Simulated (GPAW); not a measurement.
Runs of GPAW 26.7.0 on Ni. The structure is hexagonal, space group P6_3/mmc (No. 194). The conventional cell has a = 2.448 Å, b = 2.448 Å, c = 4.073 Å, α = 90.00°, β = 90.00°, γ = 120.00°. Around Ni (site symmetry -6m2) lie 12 Ni at 2.45 to 2.48 Å. This isn't the form of Ni at room conditions, which is fcc.

```tsv
task	level	potentials or basis	cell	k mesh	smearing	optimizer	fmax	max steps	band path	band points	mesh quality	gap on the mesh (eV)	pressure (GPa)	moment (μB)
relaxation of cell and atoms	PW91	PAW data sets generated in the run's folder for this functional, pw	relaxed	8 × 8 × 4	fermi-dirac 0.05 eV	FIRE	0.02 eV/Å	100	-	-	coarse	none	0.3	(c)
band structure	vdW-DF	GPAW PAW data sets (gpaw-data 1.2.1), pw	as given	8 × 8 × 4	fermi-dirac 0.05 eV	-	-	-	GMKGALHA,LM,KH	100	coarse	-	-	1.20
single point	LDA	the program's PAW data sets (release 1.2.1) made for this functional, pw	as given	12 × 12 × 7	gaussian 0.1 eV	-	-	-	-	-	not flagged	none	-8.9	1.26
band structure	mBEEF	GPAW PAW data sets (gpaw-data 1.2.1), pw	as given	8 × 8 × 4	fermi-dirac 0.05 eV	-	-	-	GMKGALHA,LM,KH	100	coarse	-	(b)	1.56
single point	PBE	GPAW PAW data sets (gpaw-data 1.2.1), pw	as given	12 × 12 × 7	gaussian 0.1 eV	-	-	-	-	-	not flagged	none	9.7	(a)
```

Alike in all rows: spin collinear, ferromagnetic start; cutoff (eV) 600.

Q: Fill in the values left out.

A: (a) 1.32; (b) 2.5; (c) 1.24.

Caveats: some runs use coarse meshes; the stock nickel data set gives pressures a few GPa off other programs; the PAW data sets were made with another functional, which shifts forces and pressure a little (some runs); each step starts from the last one's moments, so a moment once lost doesn't come back (some runs); the real-space grid changes only in steps as the cell moves (some runs).

A gap of «none» marks a metal or a gap under the smearing width.

Wall times with 2 atoms in the input: vdW-DF band structure, 72 s; PBE single point, 90 s; LDA single point, 94 s; mBEEF band structure, 3.8 min; PW91 cell relaxation, 9.4 min. They ran on one thread of Arm Neoverse V1 or Intel Xeon Platinum 8259CL (Skylake/Cascade Lake). This isn't a like-for-like benchmark. The hosts were shared with other jobs.
